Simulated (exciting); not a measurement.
Here is an exciting sodium calculation.

File input.xml:

```xml
<input>
  <title>LaSe</title>
  <structure speciespath="./" tshift="false">
    <crystal scale="1">
      <basevect>0.000000000000 5.725870157616 5.725870157616</basevect>
      <basevect>5.725870157616 0.000000000000 5.725870157616</basevect>
      <basevect>5.725870157616 5.725870157616 0.000000000000</basevect>
    </crystal>
    <species speciesfile="La.xml" rmt="2.3">
      <atom coord="0.000000000000 0.000000000000 0.000000000000"/>
    </species>
    <species speciesfile="Se.xml" rmt="2">
      <atom coord="0.500000000000 0.500000000000 0.500000000000"/>
    </species>
  </structure>
  <groundstate do="fromscratch" ngridk="8 8 8" rgkmax="9" gmaxvr="14" lmaxapw="10" lmaxmat="10" lmaxvr="8" xctype="GGA_PBE" stype="Fermi Dirac" swidth="0.00183747" nempty="16" ValenceRelativity="iora*" epsengy="1e-05" epspot="1e-05" maxscl="60" outputlevel="low"/>
  <properties>
    <bandstructure>
      <plot1d>
        <path steps="80">
          <point coord="0 0 0" label="G"/>
          <point coord="0.5 0 0.5" label="X"/>
          <point coord="0.5 0.25 0.75" label="W"/>
          <point coord="0.375 0.375 0.75" label="K"/>
          <point coord="0 0 0" label="G"/>
          <point coord="0.5 0.5 0.5" label="L"/>
          <point coord="0.625 0.25 0.625" label="U"/>
          <point coord="0.5 0.25 0.75" label="W"/>
          <point coord="0.5 0.5 0.5" label="L"/>
          <point coord="0.375 0.375 0.75" label="K" breakafter="true"/>
          <point coord="0.625 0.25 0.625" label="U"/>
          <point coord="0.5 0 0.5" label="X"/>
        </path>
      </plot1d>
    </bandstructure>
    <dos nwdos="300" winddos="-0.6 0.5" inttype="tetra" ngrdos="100" nsmdos="0"/>
    <chargedensityplot>
      <plot3d>
        <box grid="22 22 22">
          <origin coord="0 0 0"/>
          <point coord="1 0 0"/>
          <point coord="0 1 0"/>
          <point coord="0 0 1"/>
        </box>
      </plot3d>
    </chargedensityplot>
    <elfplot>
      <plot3d>
        <box grid="22 22 22">
          <origin coord="0 0 0"/>
          <point coord="1 0 0"/>
          <point coord="0 1 0"/>
          <point coord="0 0 1"/>
        </box>
      </plot3d>
    </elfplot>
    <exccplot>
      <plot3d>
        <box grid="22 22 22">
          <origin coord="0 0 0"/>
          <point coord="1 0 0"/>
          <point coord="0 1 0"/>
          <point coord="0 0 1"/>
        </box>
      </plot3d>
    </exccplot>
  </properties>
</input>
```

Potentials or basis: all-electron LAPW+lo, shipped species files, valence relativity iora*.

Command:

```sh
$ OMP_NUM_THREADS=1 exciting_smp
```

**Question.** Predict the band gap on the k mesh.

**Answer.** None (metal or under the smearing width).

Levels at the corners of the path, in eV from the Fermi level:
```tsv
point	band 9	band 10	band 11	band 12	band 13	band 14	band 15	band 16	band 17	band 18
Γ	-16.83	-14.14	-2.94	-2.94	-2.94	0.13	0.13	0.13	1.03	1.03
X	-17.04	-13.98	-3.71	-3.12	-3.12	-1.75	1.51	1.52	1.63	1.63
W	-17.20	-13.52	-4.50	-3.70	-3.70	0.47	0.47	1.57	1.57	1.64
K	-16.98	-13.55	-4.30	-3.80	-3.75	-0.44	1.33	1.43	1.58	1.64
Γ	-16.83	-14.14	-2.94	-2.94	-2.94	0.13	0.13	0.13	1.03	1.03
L	-16.87	-12.82	-5.61	-4.47	-4.47	0.99	1.37	1.37	1.67	1.67
U	-16.98	-13.55	-4.30	-3.80	-3.75	-0.44	1.33	1.43	1.58	1.64
W	-17.20	-13.52	-4.50	-3.70	-3.70	0.47	0.47	1.57	1.57	1.64
L	-16.87	-12.82	-5.61	-4.47	-4.47	0.99	1.37	1.37	1.67	1.67
K	-16.98	-13.55	-4.30	-3.80	-3.75	-0.44	1.33	1.43	1.58	1.64
U	-16.98	-13.55	-4.30	-3.80	-3.75	-0.44	1.33	1.43	1.58	1.64
X	-17.04	-13.98	-3.71	-3.12	-3.12	-1.75	1.51	1.52	1.63	1.63
```

Caveat: the log's total energy holds no entropy term; the free energy is that total less TS from the occupations; the tetrahedron DOS on this energy grid can lose part of the weight of narrow d or f bands; spin-orbit coupling is left out, which moves the levels of the heavy elements.

Cost: a run of the PBE band structure behind this (2 atoms in its input) took 4.1 min of wall time on one thread of Arm Neoverse V2. The host was shared with other jobs, which can slow a run.
